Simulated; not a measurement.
Elastic constants of YS at 2 GPa (stress–strain coefficients): input and output

Method: DFT PBEsol, scalar-relativistic, plane waves, PAW.

Launched with:
```bash
dft run input.yaml --threads 1 --pin off --max-ram 3072MiB --backend cpu --events-out ev --progress --plain --runs-dir out
```

Input (bare energies are in eV):
```yaml
crystal:
  lattice:
    - [0.0, 2.7140008152, 2.7140008152]
    - [2.7140008152, 0.0, 2.7140008152]
    - [2.7140008152, 2.7140008152, 0.0]
  atoms:
    - { symbol: "Y", position: [0.5, 0.5, 0.5] }
    - { symbol: S, position: [0.0, 0.0, 0.0] }
basis:
  ecutwfc: 420
kpoints:
  mp_grid: { grid: [14, 14, 14] }
hamiltonian:
  xc: pbesol
scf:
  occupations: { method: fermi_dirac, width: 0.15 }
output:
  forces: true
  stress: true
  eigenvalues: true
elastic:
  mode: relaxed_ion
  amplitude: 0.005
```

From the output:
```
--- Elastic constants: 2 strain directions × 4 members + reference (group order 48) ---
  dense FFT box of the reference and of every strained cell: 27×27×27
  strains applied: 11, 23; error gains: componentwise 1.00 (the most a stress slope's error grows in a printed constant), spectral 1.73 (1 for all six strains in a standard setting)
  C = ∂σ_k/∂η_j (tension-positive GPa; Voigt order 11 22 33 23 13 12):
       279.001     27.529     27.529      0.000     -0.000     -0.000
        27.529    279.001     27.529     -0.000      0.000     -0.000
        27.529     27.529    279.001     -0.000     -0.000     -0.000
        -0.000      0.000      0.000     25.829     -0.000     -0.000
         0.000     -0.000     -0.000      0.000     25.829      0.000
        -0.000      0.000      0.000     -0.000      0.000     25.829
  reference stress σ⁰ (GPa):     -2.002     -2.002     -2.002     -0.000     -0.000      0.000
  C* (energy form; C + prestress term) asymmetry max|C*_kj − C*_jk| = 7.105e-15 GPa — a small one proves nothing (zero by symmetry where the batch's group is 432, −43m or m−3m); a large one is finite-difference/SCF noise where every solve ...
  moduli (Voigt/Reuss/Hill, GPa): K = 111.35/111.35/111.35   G = 65.79/37.86/51.83   E = 134.60   ν = 0.299
  mechanically stable: yes (min eigenvalue of sym C = 25.83 GPa)
  strain η (Voigt 11):  stress-route row diagonal C_11 = 279.00 GPa, energy-path curvature d²(F+E_count+ΔE)/dδ²/Ω₀ = 279.00 GPa
    cells at ±δ against ±2δ: C11 279.13 and 279.53 GPa, apart by 0.14 % of the column's largest entry
         δ    σ_11 (GPa) F (eV) n_scf n_hpsi n_pw
    -1.000e-2      -4.9673       -4684.2781177       9   66365    789   relax 0 steps, max|allowed force component| 1.82e-30 eV/Å
    -5.000e-3      -3.4404       -4684.2833534       4   49955    801   relax 0 steps, max|allowed force component| 3.94e-31 eV/Å
     5.000e-3      -0.6491       -4684.2883851       4   49428    801   relax 0 steps, max|allowed force component| 1.03e-29 eV/Å
     1.000e-2       0.6233       -4684.2883929       7   55690    809   relax 0 steps, max|allowed force component| 9.27e-30 eV/Å
  strain η (Voigt 23):  stress-route row diagonal C_44 = 25.83 GPa, energy-path curvature d²(F+E_count+ΔE)/dδ²/Ω₀ = 26.83 GPa
    cells at ±δ against ±2δ: C44 25.84 and 25.87 GPa, apart by 0.12 % of the column's largest entry
         δ    σ_23 (GPa) F (eV) n_scf n_hpsi n_pw
    -1.000e-2      -0.2587       -4684.2864045       7  105260    799   relax 0 steps, max|allowed force component| 1.29e-29 eV/Å
    -5.000e-3      -0.1292       -4684.2866560       3   82196    801   relax 0 steps, max|allowed force component| 6.71e-30 eV/Å
     5.000e-3       0.1292       -4684.2866560       3   81383    801   relax 0 steps, max|allowed force component| 3.51e-29 eV/Å
     1.000e-2       0.2587       -4684.2864045       6   91595    799   relax 0 steps, max|allowed force component| 9.76e-30 eV/Å
```

It took 77 s on 1 thread of Arm Neoverse V2, with other jobs on the host, peak memory 0.49 GiB.

In a metal, frequencies and elastic constants depend on the k mesh and the smearing, soft modes and shear constants most. Spin polarisation was left out, and a magnetic state may lie lower.